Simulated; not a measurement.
## Settings and field gradients in NaH2N

Cell: a computed structure from the Materials Project (it need not be an observed phase), atoms as given.

Space group Fddd:1 (No. 70); a = 7.8110, b = 9.0005, c = 10.1430 Å.

| site | Wyckoff | site symmetry | x | y | z |
| --- | --- | --- | --- | --- | --- |
| Na | 16g | ..2 | 0.2500 | 0.2500 | 0.3968 |
| H | 32h | 1 | 0.5747 | 0.7157 | 0.6782 |
| N | 16e | 2.. | 0.4913 | 0.2500 | 0.2500 |

One atom of each set is listed; the run and its k-mesh use a cell of 16 atoms with edges of 6.78, 6.40, 5.96 Å.

Reference run. Method: Kohn–Sham DFT, PBE, plane waves and PAW, scalar-relativistic, 420 eV cutoff, Γ-centred 6×6×6 k-points, Fermi–Dirac smearing 0.02 eV.

It gives V_zz (10²¹ V/m²) N -7.02 (η 0.85), H 3.78 (η 0.10), Na -1.02 (η 0.49). Each of these runs changes the input as listed (caps on SCF iterations aside):

A. hamiltonian.xc: pbe → scan0x
B. scf.mixing: not typed → {algorithm: anderson, beta: 0.001, ndim: 1}

Task: Which of these changes matter for the gradients?

Result: 

| run | N V_zz (η) | H V_zz (η) | Na V_zz (η) | largest change of a gradient tensor, all atoms | note |
| --- | --- | --- | --- | --- | --- |
| A | – | – | – | – | refused: hamiltonian.xc: unknown variant `scan0x` |
| B | -7.02 (0.85) | 3.78 (0.10) | -1.02 (0.49) | 0.00 | converged; mixing stalled and the program minimised the free energy directly |

Run B, the only one that finished, moves no gradient tensor by more than 0.01. Run A holds an unknown functional. Run B holds mixing far too weak, which doesn't reach the result here.
